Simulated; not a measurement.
ZnPt:

```
CELL_PARAMETERS angstrom
2.86400 0.00000 0.00000
0.00000 2.86400 0.00000
0.00000 0.00000 3.51000
ATOMIC_POSITIONS crystal
Pt 0.00000 0.00000 0.00000
Zn 0.50000 0.50000 0.50000
```

Base run:

- Program: an electronic-structure code
- Functional: PBEsol
- Potentials or basis: all-electron LAPW, scalar-relativistic
- Cutoff: 277 eV (chosen from the basis error)
- Basis error allowed: 0.001 eV/atom
- k mesh: 9 × 9 × 8
- Occupations: gaussian, width 0.05 eV
- Spin: no spin polarisation

Its results: band gap on the k mesh none (metal or under the smearing width); pressure -5.8 GPa.

Problem. The run is repeated on the same cell with these changes: functional from PBEsol to PBE; occupations from gaussian, width 0.05 eV to gaussian, width 0.1 eV. What comes out?

Solution. Band gap on the k mesh none (metal or under the smearing width); pressure 2.6 GPa.

Wall-clock times with 2 atoms in the input: PBEsol single point, 24 s; PBE single point, 25 s. They ran on one thread of Arm Neoverse V1. Each time covers all that its run computed. The hosts were shared with other jobs. The program was a development build.
